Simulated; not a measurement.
# MoIr: properties of a relaxed candidate, part 4 of 4

The task, for MoIr: measure the bulk modulus from energies at several volumes.

DFT PBE, scalar-relativistic, plane waves, PAW. Earlier steps stand in the parts before.

## Step 9: Volume × 1.06

File input.yaml:

```yaml
crystal:
  lattice:
    - [4.5394977198, 0.0, 0.0]
    - [0.0, 2.8275212869, 0.0]
    - [0.0, 0.0, 4.9424372093]
  atoms:
    - { symbol: Mo, position: [0.25, 0.0, 0.1705654617] }
    - { symbol: Mo, position: [0.75, 0.0, 0.8294345383] }
    - { symbol: Ir, position: [0.25, 0.5, 0.6760759411] }
    - { symbol: Ir, position: [0.75, 0.5, 0.3239240589] }
basis:
  ecutwfc: 420
kpoints:
  mp_grid: { grid: [10, 16, 10] }
hamiltonian:
  xc: pbe
scf:
  occupations: { method: gaussian, width: 0.1 }
output:
  forces: true
  stress: true
  eigenvalues: true
relax:
  adjacent_minimum: "off"
  f_tol: 0.01
  max_steps: 30
  cell: { stress_tol: 0.1, fix: [volume] }
```

Started as:

```console
$ dft run input.yaml --threads 1 --pin off --max-ram 2560MiB --backend cpu --events-out ev --progress --plain --runs-dir out
```

Log:

```text
Warning: RAYON_NUM_THREADS=1 ignored (pool sized by the plan → 1); use --threads N
Engine: dft, x86_64-unknown-linux-gnu
Pseudopotentials: kind: paw
Pseudopotential: Mo, paw, valence charge 14, recommended cutoff 420 eV (normal), Mo.paw
Pseudopotential: Ir, paw, valence charge 17, recommended cutoff 420 eV (normal), Ir.paw
Functional definition: PBE
  parameter kappa = 0.804
  parameter beta = 0.06672455060314922
  exchange = pbe_x(kappa = kappa, mu = beta*pi^2/3)
  correlation = pbe_c(beta = beta)
Crystal: 4 atoms, lattice volume = 63.439 Å³
Basis set: ecut = 420 eV, 1231 PW (Γ), exchange–correlation on 64×40×72 points (8 copies of the dense FFT grid, shifted against one another)
Bands: 38, of which v1, the nominal top of the filled ones, is band 31 counted from 1 (30 counted from 0)
Symmetry: 8 space group operations
Space group: Pmma (ITA 51), of the structure as read, at distance tolerance 4.0e-5 Å
k-points: 324 of 1600
Non-local potential: Mo, projectors of the file, l = 0: 3, l = 1: 2, l = 2: 2, l = 3: 1
Non-local potential: Ir, projectors of the file, l = 0: 3, l = 1: 2, l = 2: 2, l = 3: 1
PAW form: soft (Blöchl's): semilocal exchange-correlation on the pseudo side does not see the compensation charge
PAW one-centre angular grid: Mo, 590 points (default); XC on 64 Gauss nodes
PAW one-centre angular grid: Ir, 590 points (default); XC on 64 Gauss nodes
Initial density: superposition of atomic densities (neutral atoms: chi_scale 0, normalization atom), corrected by the library's trained network
Initial wavefunctions: pseudopotential atomic-orbital guess
Functional: x = pbe(κ = 0.804, μ = 0.2195149727645171), c = pbe(β = 0.06672455060314922)
SCF iter   1: F=—  HF=-33783.816791 eV  |F-HF|=—  |Δ(HF+E_count)|=         —  Δρ=7.92e-3  dr2=2.79e-2  ethr=1.77e-3  ⟨swp⟩=5.3  Hψ=40639  notcnv=0
preconditioner: auto → Kerker (q_TF=auto, 2.718 Å⁻¹)  [metal: Δε(μ)=0.002 eV  Ē_g=5.031 eV  σ=0.100 eV  W_gap=0.01  n_scr=20 (ndim 8)  ℏωp=25.5 eV  f_vac=0.000  D(μ)=2.66/eV (n_scr^D=20)]
SCF iter   2: F=—  HF=-33783.821280 eV  |F-HF|=—  |Δ(HF+E_count)|=   4.49e-3  Δρ=4.54e-3  dr2=9.22e-3  ethr=4.49e-5  ⟨swp⟩=1.8  Hψ=16795  notcnv=0  defer=1
SCF iter   3: F=—  HF=-33783.822664 eV  |F-HF|=—  |Δ(HF+E_count)|=   1.38e-3  Δρ=4.28e-4  dr2=8.51e-5  ethr=1.49e-5  ⟨swp⟩=2.3  Hψ=15263  notcnv=0  defer=1
SCF iter   4: F=—  HF=-33783.822638 eV  |F-HF|=—  |Δ(HF+E_count)|=   2.57e-5  Δρ=9.75e-5  dr2=9.50e-6  ethr=1.37e-7  ⟨swp⟩=2.0  Hψ=17906  notcnv=0  defer=1
SCF iter   5: F=—  HF=-33783.822638 eV  |F-HF|=—  |Δ(HF+E_count)|=   8.31e-7  Δρ=3.36e-5  dr2=6.96e-7  ethr=1.53e-8  ⟨swp⟩=1.6  Hψ=12913  notcnv=0  defer=1
SCF iter   6: F=-33783.822638 eV  HF=-33783.822638 eV  |F-HF|=8.15e-9  |Δ(HF+E_count)|=   6.80e-9  Δρ=5.77e-6  dr2=2.41e-8  ethr=1.61e-10  ⟨swp⟩=7.2  Hψ=43636  notcnv=0
SCF 1 converged in 6 iterations: F = -33783.822638 eV  dr2 = 2.41e-8
relax step   1: F+E_penalty+E_count = -33783.82263762 eV  Δ(F+E_penalty+E_count) = +0.000e0 eV  max|allowed force component| = 5.304e-2 eV/Å  Δτ_max = 0.0000 Å  P = -15.742 GPa  Ω = 63.439 Å³  fix = [volume]  reactions: volume -15.742 GPa  (6 SCF iters, dr2 threshold 1.00e-7 eV, accepted)
Basis set: ecut = 420 eV, 1247 PW (Γ), exchange–correlation on 64×40×72 points (8 copies of the dense FFT grid, shifted against one another)
Initial density: handed on by an earlier stage of this run
Initial wavefunctions: those handed on with the density
iter 1 solved again at ethr=1.72e-6 eV; its pass at ethr=3.10e-3 eV (dr2=1.06e-3 eV) is discarded
SCF iter   1: F=—  HF=-33783.822464 eV  |F-HF|=—  |Δ(HF+E_count)|=         —  Δρ=1.06e-3  dr2=1.13e-3  ethr=1.72e-6  ⟨swp⟩=2.0  Hψ=46979  notcnv=0
preconditioner: auto → Kerker (q_TF=auto, 2.718 Å⁻¹)  [metal: Δε(μ)=0.001 eV  Ē_g=5.050 eV  σ=0.100 eV  W_gap=0.01  n_scr=20 (ndim 8)  ℏωp=25.5 eV  f_vac=0.000  D(μ)=2.70/eV (n_scr^D=22)]
SCF iter   2: F=—  HF=-33783.822332 eV  |F-HF|=—  |Δ(HF+E_count)|=   1.33e-4  Δρ=6.35e-4  dr2=4.58e-4  ethr=1.72e-6  ⟨swp⟩=1.0  Hψ=12312  notcnv=0
SCF iter   3: F=—  HF=-33783.822229 eV  |F-HF|=—  |Δ(HF+E_count)|=   1.03e-4  Δρ=9.39e-5  dr2=1.41e-5  ethr=7.38e-7  ⟨swp⟩=2.0  Hψ=16902  notcnv=0
SCF iter   4: F=—  HF=-33783.822209 eV  |F-HF|=—  |Δ(HF+E_count)|=   2.07e-5  Δρ=3.08e-5  dr2=3.47e-7  ethr=2.28e-8  ⟨swp⟩=2.0  Hψ=16998  notcnv=0
iter 5 did not close the SCF: its close was put off for the readings that it lacked (scf_convergence_deferred on its scf_iter line)
SCF iter   5: F=-33783.822209 eV  HF=-33783.822209 eV  |F-HF|=2.71e-8  |Δ(HF+E_count)|=  6.26e-10  Δρ=6.94e-6  dr2=4.82e-8  ethr=5.60e-10  ⟨swp⟩=2.0  Hψ=18032  notcnv=0
SCF iter   6: F=-33783.822209 eV  HF=-33783.822209 eV  |F-HF|=1.45e-9  |Δ(HF+E_count)|=   8.55e-9  Δρ=1.61e-6  dr2=2.78e-9  ethr=7.78e-11  ⟨swp⟩=1.9  Hψ=36550  notcnv=0
SCF 2 converged in 6 iterations: F = -33783.822209 eV  dr2 = 2.78e-9
relax step   2: F+E_penalty+E_count = -33783.82220867 eV  Δ(F+E_penalty+E_count) = +4.289e-4 eV  max|allowed force component| = 8.206e-2 eV/Å  Δτ_max = 0.0102 Å  P = -15.605 GPa  Ω = 63.439 Å³  energy of the carried Pulay correction = -3.562e-18 eV  fix = [volume]  (6 SCF iters, dr2 threshold 1.77e-7 eV, rejected (line search))
iter 1 solved again at ethr=4.90e-7 eV; its pass at ethr=3.10e-3 eV (dr2=3.04e-4 eV) is discarded
SCF iter   1: F=—  HF=-33783.823042 eV  |F-HF|=—  |Δ(HF+E_count)|=         —  Δρ=6.75e-4  dr2=3.32e-4  ethr=4.90e-7  ⟨swp⟩=2.0  Hψ=46399  notcnv=0
preconditioner: auto → Kerker (q_TF=auto, 2.718 Å⁻¹)  [metal: Δε(μ)=0.003 eV  Ē_g=5.050 eV  σ=0.100 eV  W_gap=0.02  n_scr=20 (ndim 8)  ℏωp=25.5 eV  f_vac=0.000  D(μ)=2.67/eV (n_scr^D=20)]
SCF iter   2: F=—  HF=-33783.823002 eV  |F-HF|=—  |Δ(HF+E_count)|=   3.96e-5  Δρ=4.04e-4  dr2=1.36e-4  ethr=4.90e-7  ⟨swp⟩=1.0  Hψ=12312  notcnv=0
SCF iter   3: F=—  HF=-33783.822969 eV  |F-HF|=—  |Δ(HF+E_count)|=   3.34e-5  Δρ=5.24e-5  dr2=3.64e-6  ethr=2.20e-7  ⟨swp⟩=2.0  Hψ=16914  notcnv=0
SCF iter   4: F=—  HF=-33783.822949 eV  |F-HF|=—  |Δ(HF+E_count)|=   2.01e-5  Δρ=1.62e-5  dr2=8.75e-8  ethr=5.87e-9  ⟨swp⟩=2.0  Hψ=17066  notcnv=0
SCF iter   5: F=—  HF=-33783.822949 eV  |F-HF|=—  |Δ(HF+E_count)|=  1.46e-11  Δρ=3.57e-6  dr2=1.44e-8  ethr=1.41e-10  ⟨swp⟩=2.2  Hψ=19744  notcnv=0
SCF iter   6: F=—  HF=-33783.822949 eV  |F-HF|=—  |Δ(HF+E_count)|=   2.71e-9  Δρ=8.16e-7  dr2=4.14e-10  ethr=2.32e-11  ⟨swp⟩=2.0  Hψ=17137  notcnv=0
SCF iter   7: F=-33783.822949 eV  HF=-33783.822949 eV  |F-HF|=7.28e-12  |Δ(HF+E_count)|=  2.18e-11  Δρ=1.66e-7  dr2=1.21e-11  ethr=1.00e-12  ⟨swp⟩=4.0  Hψ=38590  notcnv=0
SCF 3 converged in 7 iterations: F = -33783.822949 eV  dr2 = 1.21e-11
relax step   3: F+E_penalty+E_count = -33783.82294901 eV  Δ(F+E_penalty+E_count) = -3.114e-4 eV  max|allowed force component| = 3.996e-3 eV/Å  Δτ_max = 0.0039 Å  P = -15.687 GPa  Ω = 63.439 Å³  fix = [volume]  reactions: volume -15.687 GPa  (7 SCF iters, accepted)
Initial wavefunctions: pseudopotential atomic-orbital guess (no wavefunctions were taken with the density)
iter 1 solved again at ethr=6.30e-8 eV; its pass at ethr=3.10e-3 eV (dr2=3.90e-5 eV) is discarded
SCF iter   1: F=—  HF=-33783.822968 eV  |F-HF|=—  |Δ(HF+E_count)|=         —  Δρ=1.91e-5  dr2=5.75e-9  ethr=6.30e-8  ⟨swp⟩=3.0  Hψ=69711  notcnv=0
eigensolver tolerance schedule: the retry pair's looser diagonalisation over-reported the residual by 6784.51 of it (diagonalisation noise at 0.16 of the residual, at the tolerance the schedule requests for it); recorded, not acted on — ethr = c·dr2/N_el stays at c = 1.0e-1
preconditioner: auto → Kerker (q_TF=auto, 2.718 Å⁻¹)  [metal: Δε(μ)=0.003 eV  Ē_g=5.049 eV  σ=0.100 eV  W_gap=0.02  n_scr=20 (ndim 8)  ℏωp=25.5 eV  f_vac=0.000  D(μ)=2.67/eV (n_scr^D=20)]
SCF iter   2: F=—  HF=-33783.822949 eV  |F-HF|=—  |Δ(HF+E_count)|=   1.87e-5  Δρ=9.70e-6  dr2=1.46e-9  ethr=9.28e-12  ⟨swp⟩=3.1  Hψ=24655  notcnv=0
iter 3 did not close the SCF: its close was put off for the readings that it lacked (scf_convergence_deferred on its scf_iter line)
SCF iter   3: F=-33783.822949 eV  HF=-33783.822949 eV  |F-HF|=7.28e-10  |Δ(HF+E_count)|=   1.17e-7  Δρ=8.19e-7  dr2=3.70e-11  ethr=2.35e-12  ⟨swp⟩=2.0  Hψ=18355  notcnv=0
iter 4 did not close the SCF: its close was put off for the readings that it lacked (scf_convergence_deferred on its scf_iter line)
SCF iter   4: F=-33783.822949 eV  HF=-33783.822949 eV  |F-HF|=0.00e0  |Δ(HF+E_count)|=  7.28e-10  Δρ=1.31e-7  dr2=5.15e-12  ethr=1.00e-12  ⟨swp⟩=1.0  Hψ=12312  notcnv=0
iter 5 did not close the SCF: its close was put off for the readings that it lacked (scf_convergence_deferred on its scf_iter line)
SCF iter   5: F=-33783.822949 eV  HF=-33783.822949 eV  |F-HF|=7.28e-12  |Δ(HF+E_count)|=  7.28e-12  Δρ=2.16e-8  dr2=1.50e-13  ethr=1.00e-12  ⟨swp⟩=1.0  Hψ=12312  notcnv=0
iter 6 did not close the SCF: its close was put off for the readings that it lacked (scf_convergence_deferred on its scf_iter line)
SCF iter   6: F=-33783.822949 eV  HF=-33783.822949 eV  |F-HF|=1.46e-11  |Δ(HF+E_count)|=  7.28e-12  Δρ=3.10e-9  dr2=4.50e-15  ethr=1.00e-12  ⟨swp⟩=1.0  Hψ=12312  notcnv=0
SCF iter   7: F=-33783.822949 eV  HF=-33783.822949 eV  |F-HF|=7.28e-12  |Δ(HF+E_count)|=    0.00e0  Δρ=7.70e-10  dr2=2.37e-16  ethr=1.00e-12  ⟨swp⟩=1.0  Hψ=25920  notcnv=0
SCF 4 converged in 7 iterations: F = -33783.822949 eV  dr2 = 2.37e-16
relax step   4: F+E_penalty+E_count = -33783.82294920 eV  Δ(F+E_penalty+E_count) = -1.909e-7 eV  max|allowed force component| = 3.998e-3 eV/Å  Δτ_max = 0.0000 Å  P = -15.687 GPa  Ω = 63.439 Å³  fix = [volume]  reactions: volume -15.687 GPa  stress off target by 2.69e-2 GPa on what of the cell is left free  SCF on the basis re-selected at this cell (its energy is not comparable with the rows above)  (7 SCF iters)
basis re-selected at this cell: Δ(F+E_penalty+E_count) = -1.909e-7 eV, ΔP = +0.000 GPa vs the last step (what re-selecting the basis moved, of the pressure what is left beyond the Pulay correction that the steps carried, after the strain that the cell walked since its last selection, with what the two solves' SCF thresholds leave and, on support functions, any second-order correction that the steps lacked; it is no measure of the basis error at this ecutwfc). This SCF's stress stands 2.69e-2 GPa from its target on what of the cell is left free (relax.cell.stress_tol is 1.00e-1 GPa) and its largest allowed force component is 4.00e-3 eV/Å (relax.f_tol is 1.00e-2 eV/Å): within both
SCF converged after 7 iterations
Free energy (F): -33783.822949 eV
Harris-Foulkes:  -33783.822949 eV  (|F-HF|=7.28e-12)
Internal energy: -33783.809593 eV  (E = F + TS)
E sigma→0 (E₀):  -33783.816271 eV
Entropy (-TS):   -0.013356 eV (-3.339 meV/atom)
Fermi energy:    21.204210 eV
--- Per-component energies (eV) ---
  E_band       = -393.405321
  E_kinetic    = 2116.372588
  E_local      = -4045.602964  (includes V_loc(G=0)·N_el)
  E_nonlocal   = 428.835661
  E_hartree    = 1455.409120
  E_xc         = -899.882241
  E_vxc        = -1054.117830  (∫ρ·V_xc dr)
  E_paw        = -24847.831011  (= ΣΔE_a)
  E_vpaw       = -749.711224  (= ΣTr[D̂ρ^β])
  E_aug_tail   = 0.000207  (compensation charges beyond the density's cutoff)
  E_ewald      = -7991.110953
  E_smearing   = -0.013356  (= −TS)
  E_closure    = 0.000000  (closes the sum)
  Σ components = -33783.822949   (vs F -33783.822949, Δ=0.00e0)
--- Forces (eV/Å), atoms counted from 1 ---
  atom   1  Mo    -0.00000000    -0.00000000    -0.00399759
  atom   2  Mo     0.00000000     0.00000000     0.00399759
  atom   3  Ir     0.00000000     0.00000000     0.00194365
  atom   4  Ir    -0.00000000    -0.00000000    -0.00194365
  max |Σ_I F_I| component: 2.17e-19 eV/Å
--- Stress (GPa, compression-positive) ---
      -15.683345      -0.000000      -0.000000
       -0.000000     -15.662974      -0.000000
       -0.000000      -0.000000     -15.713465
  P = ⅓ Tr σ = -15.6866 GPa (-156.866 kbar)
--- Band table (eV; the first three rows and the last of 324) ---
  k-point 0: bands = ["-70.8707", "-70.8604", "-39.7795", "-39.7033", "-27.8008", "-27.7471", "-27.6700", "-27.6579", "-27.6087", "-27.5883", "-13.9863", "-13.9317", "-13.7250", "-13.5660", "-13.4539", "-13.3931", "12.7796", "15.1575", "15.7105", "16.0948", "16.2183", "18.7822", "18.9455", "19.1147", "19.1307", "19.6438", "19.8021", "19.9281", "20.0892", "20.1690", "20.4489", "20.9541", "22.0941", "23.1607", "23.6749", "23.7977", "24.1516", "24.4149"]
  k-point 1: bands = ["-70.8707", "-70.8604", "-39.7795", "-39.7034", "-27.8005", "-27.7466", "-27.6698", "-27.6581", "-27.6086", "-27.5884", "-13.9861", "-13.9321", "-13.7277", "-13.5662", "-13.4541", "-13.3932", "12.8635", "15.2018", "15.7465", "16.1044", "16.2807", "18.7616", "18.8064", "19.1763", "19.2320", "19.6170", "19.8371", "19.8528", "20.0517", "20.0874", "20.4351", "20.8840", "21.6262", "23.6764", "23.6835", "23.7741", "24.0159", "24.4197"]
  k-point 2: bands = ["-70.8707", "-70.8604", "-39.7796", "-39.7036", "-27.7999", "-27.7451", "-27.6692", "-27.6587", "-27.6085", "-27.5885", "-13.9858", "-13.9331", "-13.7348", "-13.5668", "-13.4547", "-13.3932", "13.1071", "15.2952", "15.8522", "16.1376", "16.4650", "18.4309", "18.8768", "19.3105", "19.3541", "19.4728", "19.5670", "19.9472", "19.9761", "19.9946", "20.3666", "20.6395", "21.1499", "23.3437", "23.6695", "23.7051", "23.8000", "24.4325"]
  k-point 323: bands = ["-70.8532", "-70.8532", "-39.6674", "-39.6674", "-27.8700", "-27.8700", "-27.7562", "-27.7562", "-27.6263", "-27.6263", "-14.0945", "-14.0945", "-13.9103", "-13.9103", "-13.5507", "-13.5507", "15.4662", "15.4662", "15.7137", "15.7137", "17.1991", "17.1991", "17.3076", "17.3076", "20.1852", "20.1852", "21.4575", "21.4575", "21.7244", "21.7244", "22.3520", "22.3520", "22.9825", "22.9825", "24.1826", "24.1826", "24.7438", "24.7438"]
--- Relaxed structure (3 steps of the walk, 2 accepted, 1 SCFs on fresh bases) ---
  F+E_penalty+E_count = -33783.82294920 eV   max|allowed force component| = 3.998e-3 eV/Å   (the final SCF, on the basis selected at the relaxed cell)
  cell:  # Å, volume = 63.4388 Å³
    - [4.535148330395824, 7.01476808749733e-33, 8.768460109371662e-34]
    - [4.369295308499321e-33, 2.8274716645311706, 1.0923238271248302e-33]
    - [9.546775037201827e-34, 1.9093550074403655e-33, 4.947264028479729]
  atoms:
    - { symbol: Mo, position: [0.25, 5.108529032062821e-35, 0.17047682357361152] }
    - { symbol: Mo, position: [0.75, -5.108529032062793e-35, 0.8295231764263886] }
    - { symbol: Ir, position: [0.25, 0.5, 0.6768613124432034] }
    - { symbol: Ir, position: [0.75, 0.5, 0.32313868755679687] }
```

Wall time 4.7 min (1 thread of Intel Xeon at 2.50GHz (Skylake/Cascade Lake), shared host); peak memory 0.81 GiB.

The steps of the relaxation:

| step | E - E(step 1) (eV/cell) | largest force component (eV/Å) | pressure (GPa) | volume (Å³) |
| --- | --- | --- | --- | --- |
| 1 | 0.0000 | 0.0530 | -15.74 | 63.44 |
| 2 | 0.0004 | 0.0821 | -15.60 | 63.44 |
| 3 | -0.0003 | 0.0040 | -15.69 | 63.44 |
| 4 | -0.0003 | 0.0040 | -15.69 | 63.44 |

Step 1 is the start. Step 4 repeats the geometry before it on a plane-wave basis chosen anew for that cell, so its energy need not be comparable with the rows above. Step 2 was tried and not accepted.

|  | before | after | change |
| --- | --- | --- | --- |
| a (Å) | 4.539 | 4.535 | -0.1 % |
| b (Å) | 2.828 | 2.827 | 0.0 % |
| c (Å) | 4.942 | 4.947 | +0.1 % |
| volume (Å³/atom) | 15.86 | 15.86 | 0.0 % |
| shortest distance (Å) | 2.779 | 2.777 | -0.1 % |
| space group (0.01 Å) | Pmma | Pmma | same |

Forces and stress were held to the start's 8 operations: a distortion of lower symmetry was not tested.

## Step 10: Fit of the equation of state

```tsv
volume (Å³/atom)	energy above the lowest point (meV/atom)	pressure (GPa)	gap on the mesh (eV)
14.064	58.4	22.12	0.00
14.513	13.7	10.12	0.00
14.962	0.0	0.00	0.00
15.411	12.3	-8.52	0.00
15.860	46.6	-15.69	0.00
```

## Step 11: Outcome

The summary covers parts 1 to 4.

| quantity | value |
| --- | --- |
| equilibrium volume of the fit | 14.96 Å³/atom |
| bulk modulus | 309 GPa |
| its pressure derivative | 4.7 |

**Reading.** The fit puts the minimum at 14.96 Å³/atom with B = 309 GPa and B' = 4.7. Spin-orbit coupling is left out for Ir.
